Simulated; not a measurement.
A (010) slab of SrSi (Cmcm (No. 63)), 8 planes, outer planes Sr (top) and Sr (bottom), with 8 atoms (Sr4Si4) in a surface cell of A = 19.000 Å², as cut from the bulk:

```xyz
8
Lattice="4.0022 0.0000 0.0000 0.0000 4.7473 0.0000 0.0000 0.0000 23.7713" Properties=species:S:1:pos:R:3 pbc="T T T"
Sr    1.0005    0.0000    7.5000
Si    3.0016    2.3737    8.3519
Si    1.0005    2.3737    9.7930
Sr    3.0016    0.0000   10.6448
Sr    1.0005    2.3737   13.1265
Si    3.0016    0.0000   13.9783
Si    1.0005    0.0000   15.4194
Sr    3.0016    2.3737   16.2713
```

All numbers below come from an electronic-structure code, DFT PBEsol, scalar-relativistic, plane waves, PAW. Plane waves to 420 eV, a k mesh through Γ of 9×7×1 on the computed 8-atom cell and Gaussian smearing (0.10 eV); no spin polarisation.

Against the same 8 atoms in the bulk, the slab as cut lies 1.081 eV higher and the relaxed slab 1.077 eV higher.

**Question.** Work out the surface energy before and after relaxation.

**Answer.** The slab has two faces, so γ = (E_slab − N·E_bulk)/(2A), the mean of both. As cut: 1.081/(2 × 19.000) = 0.0284 eV/Å², and 1 eV/Å² = 16.02 J/m², so γ = 0.46 J/m². Relaxed: 1.077/(2 × 19.000) = 0.0283 eV/Å² = 0.45 J/m². Relaxation recovers 0.4 % of the cost of cutting.

**Question.** What is the ideal work of this cut, per area?

**Answer.** Griffith's ideal work is 2γ: 0.91 J/m², whether the new faces relax or not. Other cuts parallel to this plane can cost less. One thickness was run, 8 planes, so γ can still shift with it.

Wall time of the runs, where recorded: PBEsol single point (2 runs, 4 to 8 atoms), 9.7 to 35 s each on one thread (processor not recorded); PBEsol relaxation (8 atoms), 1.7 min on one thread (processor not recorded); PBEsol cell relaxation (4 atoms), 1.9 min on one thread of Arm Neoverse V1. This isn't a like-for-like benchmark. Some hosts were shared with other jobs. The program was a development build.
